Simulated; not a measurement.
# ZrO2: a jump of Li

Level of theory: DFT PBE, scalar-relativistic, plane waves, PAW. Run with 420 eV cutoff, 2×2×2 k-mesh, Gaussian smearing of 0.02 eV, no spin polarisation.

Host crystal, relaxed:

```
Zr O
1.0
     3.62100    0.00000    0.00000
     0.00000    3.62100    0.00000
     0.00000    0.00000    5.28244
Zr O
2 4
Cartesian
  0.0000 0.0000 0.0000
  1.8105 1.8105 2.6412
  0.0000 1.8105 1.6227
  0.0000 1.8105 4.2639
  1.8105 0.0000 3.6597
  1.8105 0.0000 1.0185
```

In a supercell of 24 host sites, interstitial Li hops to an equivalent place, moving 3.62 Å between the relaxed ends. Climbing-image nudged elastic band at fixed cell with images 0 (start) to 6 (end), the path measured over all atoms, converged to 0.05 eV/Å; the order of the saddle wasn't checked, and the small cell leaves errors of about a tenth of an eV.

Supercell rows in host cell vectors: 0 -2 0; -2 0 0; 1 1 -1. Li was set at (0.000, 0.000, 0.500) of the host cell.

At the relaxed start Li has 4 O at 1.97 Å, 2 O at 2.42 Å, 2 O at 2.43 Å.

A cell with an odd number of electrons and no spin polarisation is a metal by construction and may be lower with spin.

Q: How high is the barrier, and where does the atom pass?

A: 1.28 eV at image 3, where Li has 1 O at 1.68 Å, 1 O at 1.70 Å, 1 O at 1.71 Å. An image lies below the start, so the start isn't the lowest place along this path.

Cost: 1 run of about 77 core-minutes, on Arm Neoverse V2 (shared hosts).